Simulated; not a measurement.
How much do the gradients of Ca3Al2N4 depend on the method?

Cell: a computed structure from the Materials Project (it need not be an observed phase), taken as it stands.

Space group C2/c (No. 15); a = 10.5869, b = 8.2366, c = 5.4964 Å, β = 92.13°.

| site | Wyckoff | site symmetry | x | y | z |
| --- | --- | --- | --- | --- | --- |
| Ca1 | 8f | 1 | 0.3841 | 0.3624 | 0.4549 |
| Ca3 | 4e | 2 | 0.5000 | 0.8986 | 0.2500 |
| Al | 8f | 1 | 0.2954 | 0.1189 | 0.0877 |
| N11 | 8f | 1 | 0.3773 | 0.3190 | 0.9801 |
| N12 | 8f | 1 | 0.3367 | 0.9269 | 0.9177 |

One atom of each set is listed; the run and its k-mesh use a cell of 18 atoms with edges of 6.71, 6.71, 5.50 Å.

First run. Computed with an electronic-structure code: DFT, PBE, plane waves and PAW, scalar-relativistic, 420 eV cutoff, Γ-centred 5×5×5 k-points, Fermi–Dirac smearing 0.02 eV.

| site | V_zz (10²¹ V/m²) | η |
| --- | --- | --- |
| Ca1 | 3.32 | 0.32 |
| Ca3 | -3.01 | 0.61 |
| Al | 1.38 | 0.53 |
| N11 | 0.88 | 0.61 |
| N12 | -1.11 | 1.00 |

Second run. The same atoms and settings, except that the functional is r2SCAN and the cutoff is 500 eV.

(1) What does the second run give?

Results:

(1) 

| site | V_zz | η | change of V_zz |
| --- | --- | --- | --- |
| Ca1 | 3.44 | 0.33 | +0.12 |
| Ca3 | -3.14 | 0.60 | -0.13 |
| Al | 1.40 | 0.52 | +0.02 |
| N11 | 0.90 | 0.69 | +0.02 |
| N12 | -1.14 | 0.90 | -0.03 |

The largest change of V_zz is on Ca3, from -3.01 to -3.14. In per cent, |V_zz| changes by +4 on Ca, +2 on Al, +3 on N (all sites that start above 0.5).

For the first run: The largest force is 0.3 eV/Å, so the atoms aren't at the calculated equilibrium and relaxing them would move these values.
For the second run: With these PAW files V_zz is typically within 2 to 3 % of all-electron values, but misses above 10 % occur on Al.

Of two timed runs behind this (inputs of 18 atoms), the shorter needed 49 s of wall time and the longer 88 s, on one thread of Intel Xeon Platinum 8375C (Ice Lake). Launch command: `dft run input.yaml --threads 1 --pin off --max-ram 2560MiB --backend cpu --events-out ev --progress --plain --runs-dir out`. The hosts were shared, and the program was a development build.
